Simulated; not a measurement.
# GaP: Se on a P site

All numbers are calculated (PBEsol, collinear spin where a state has unpaired electrons to hold, no spin-orbit coupling; PAW set soft_2, 420 eV, k-mesh 2×2×2 shifted by half a step), not measured.

The relaxed host crystal (Kohn–Sham gap 1.45 eV over the whole zone):

```yaml
crystal:
  lattice:
    - [0.00000, 2.71922, 2.71922]
    - [2.71922, 0.00000, 2.71922]
    - [2.71922, 2.71922, 0.00000]
  atoms:
    - { symbol: Ga, position: [0.00000, 0.00000, 0.00000] }
    - { symbol: P, position: [0.25000, 0.25000, 0.25000] }
```

Supercell of 32 atoms, rows of the matrix [[-1,3,-1],[3,-1,-1],[-1,-1,-1]] times the cell vectors; Se on a P site at (0.250, 0.250, 0.250) in fractions of the cell above. Atoms are relaxed at the host's cell; charged cells sit in a uniform background.

Distances from the Se atom (Å), by shell of the perfect crystal:

```csv
shell,perfect crystal,charge +1,charge 0
4 Ga,2.35,2.51,2.52
```

| charge | moment of the cell (μB) | moment on Se (μB) | gap of the cell on the mesh (eV) | carriers |
| --- | --- | --- | --- | --- |
| +1 | 0.00 | 0.00 | 2.17 | none in the bands |
| 0 | 0.44 | 0.00 | 0.00 | in a band of the host or near its edge |

On this mesh the host's own supercell has a gap of 2.18 eV.

At charge 0 a carrier lies in a band of the host or at its edge (levels aligned by the semicore states), so it isn't shown to be bound to the defect (semilocal functionals spread carriers too far and can miss a bound one), and no level is taken from that state.

Where are the charge-transition levels, and which charge is stable?

No transition between neighbouring charges can be given. Lowest charge for a Fermi level at the valence band top: +1, at mid gap: +1 (among the charges +1, 0). With the Fermi level at the valence band top the state +1 costs -0.57 eV, and 0.16 eV with the Fermi level at mid gap, which lies 0.73 eV above the valence band top; atoms are taken from and to the elements' standard states, where compounds of them would form first, so a negative cost isn't reached.

No formation energy is given for the neutral state, since the neutral cell holds a carrier in a band.

Relaxed cell at charge +1:

```
GaP Se_P charge 1
1.0
     5.4384   -5.4384    5.4384
    -5.4384    5.4384    5.4384
    -5.4384   -5.4384   -5.4384
Ga Se P
16 1 15
Direct
  0.2500 0.2663 0.5000
  0.5014 0.2514 0.2514
  0.7500 0.2486 0.0000
  0.9986 0.5000 0.5000
  0.2500 0.5000 0.2486
  0.0014 0.2514 0.7514
  0.7500 0.7486 0.5000
  0.4986 0.5000 0.0000
  0.7500 0.5000 0.7486
  0.9837 0.7337 0.2337
  0.5163 0.0000 0.5000
  0.2500 0.7486 0.0000
  0.7500 0.0000 0.2486
  0.5014 0.7514 0.7514
  0.9986 0.0000 0.0000
  0.2500 0.0000 0.7663
  0.2500 0.0000 0.5000
  0.4998 0.0000 0.2476
  0.7500 0.0000 0.0000
  0.9976 0.2498 0.5000
  0.2500 0.2498 0.2476
  0.9976 0.0000 0.7498
  0.7500 0.5000 0.5000
  0.5024 0.2524 0.0022
  0.7522 0.2524 0.7524
  0.0002 0.4978 0.2502
  0.4998 0.7476 0.5000
  0.2500 0.5000 0.0000
  0.7478 0.7502 0.2502
  0.5024 0.5022 0.7524
  0.0002 0.7502 0.9978
  0.2500 0.7476 0.7498
```

Caveats: semilocal functionals make gaps too small, which shifts levels too; small supercell, so energies and levels can be off by tenths of an eV; the atoms kept the symmetry of the start, so a distorted state could lie lower; the program doubts the potential alignment, as is usual in cells this small.

Time and hardware: 6 of the runs behind this took 1.4 to 89 s of wall time each (median 5.4 s), on 8 threads of Arm Neoverse V1. For example: PBEsol cell relaxation (2 atoms), 1.7 s; PBEsol single point (32 atoms), 4.9 s; PBEsol phonon run, 5.9 s; PBEsol relaxation (2 runs, 32 atoms), 19 to 89 s each. Launch command: `dft run input.yaml --threads 8 --pin off --max-ram 16384MiB --backend cpu --events-out ev --progress --plain --runs-dir out`. This isn't a like-for-like benchmark. The machines were shared, so the times are rough. The program was a development build.
